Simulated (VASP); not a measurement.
Input of a VASP 6.6.1 run:

File INCAR:

```
SYSTEM = CdI2
PREC     = Accurate       ! precision mode
ENCUT    = 500            ! plane-wave cutoff, eV
EDIFF    = 1E-6           ! SCF threshold, eV
ISMEAR   = -1             ! smearing method
SIGMA    = 0.05           ! smearing width, eV
LREAL    = .FALSE.        ! projectors in reciprocal space
LASPH    = .TRUE.         ! aspherical terms in the spheres
NELM     = 100            ! most SCF steps
ALGO     = Fast           ! electronic algorithm
ISIF     = 2              ! what is computed and relaxed
LWAVE    = .FALSE.        ! write WAVECAR
LCHARG   = .TRUE.         ! write CHGCAR
MAGMOM   = 0 0 0 0 0 0 0 0 0 ! initial moments
LORBIT   = 11             ! projections on sites
LSORBIT  = .TRUE.         ! spin-orbit coupling
GGA_COMPAT= .FALSE.      
GGA      = PE             ! functional
IVDW     = 13             ! dispersion correction
LVHAR    = .TRUE.
```

File KPOINTS:

```
regular mesh
0
G
  5 5 3
  0 0 0
```

POSCAR

```
CdI2
1.0
    4.1866416174      0.0000000000      0.0000000000
   -2.0933208087      3.6257379972      0.0000000000
    0.0000000000      0.0000000000      6.7662994471
I Cd
2 1
Cartesian
    2.0933208089      1.2085793323      5.0801376249
   -0.0000000002      2.4171586649      1.6861618222
    0.0000000000      0.0000000000      0.0000000000
```

Potentials or basis: VASP PAW PBE potentials, release 64 (I, Cd).

The run is started by

```bash
$ cat potpaw_PBE.64/I/POTCAR potpaw_PBE.64/Cd/POTCAR > POTCAR
$ mpirun -np 1 vasp_ncl > vasp.out
```

**Question.** Estimate the dispersion energy per atom.

**Answer.** -0.371 eV.

**Question.** Predict the pressure.

**Answer.** 2.1 GPa.

**Question.** What does it give for the largest force?

**Answer.** 0.402 eV/Å.

Forces in eV/Å, atoms in the order of the input:
```
I    0.000  0.000 -0.402
I    0.000  0.000  0.402
Cd   0.000  0.000  0.000
```

Time and hardware: the VASP run behind this (3 atoms in its input) took 2.5 min of wall time on one MPI rank of Intel Xeon Platinum 8375C (Ice Lake). The host was shared, so the time is rough.
